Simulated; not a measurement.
HRh, DFT, LDA, all-electron PAW with datasets made for the crystal, scalar-relativistic, run on 1 thread of Arm Neoverse V1 on a shared host.

Structure from Materials Project entry mp-24722 (possibly hypothetical), not relaxed further.

Command: `dft run input.yaml --threads 1 --pin off --max-ram 3072MiB --backend cpu --events-out ev --progress --plain --runs-dir out`

```yaml
crystal:
  lattice:
    - [0.0, 2.0124788818, 2.0124788818]
    - [2.0124788818, 0.0, 2.0124788818]
    - [2.0124788818, 2.0124788818, 0.0]
  atoms:
    - { symbol: H, position: [0.5, 0.5, 0.5] }
    - { symbol: Rh, position: [0.0, 0.0, 0.0], spin: -1.0 }
magnetization:
  spin_polarized: true
kpoints:
  mp_grid: { grid: [17, 17, 17] }
  band_path:
    path:
      - [0.0, 0.0, 0.0]
      - [0.5, 0.0, 0.5]
      - [0.625, 0.25, 0.625]
      - [0.375, 0.375, 0.75]
      - [0.0, 0.0, 0.0]
      - [0.5, 0.5, 0.5]
      - [0.5, 0.25, 0.75]
      - [0.5, 0.0, 0.5]
    npoints: 8
scf:
  occupations: { method: fermi_dirac, width: 0.03 }
hamiltonian:
  xc: lda
  pseudopotentials: { kind: all_electron, datasets: crystal }
output:
  forces: true
  stress: true
  eigenvalues: true
  efg: { contact_densities: true }
```

Q: How large is the problem that the program sets up?

A: 165 irreducible k-points, 181 plane waves at Γ, 14 bands.

Q: Estimate the wall time.

A: 32 s of wall time for 7 SCF iterations. Times on shared machines scatter by tens of per cent.

Q: And the same cell and mesh by all-electron LAPW, asked for forces, stress, eigenvalues, populations, dos and the same band path, on the same hardware?

A: 51 s.

Q: And the same cell and mesh by frozen-core PAW, asked for forces, stress, eigenvalues, efg, populations, bader, dos, write_density, write_potential, elf and the same band path, on the same hardware?

A: 16 s.
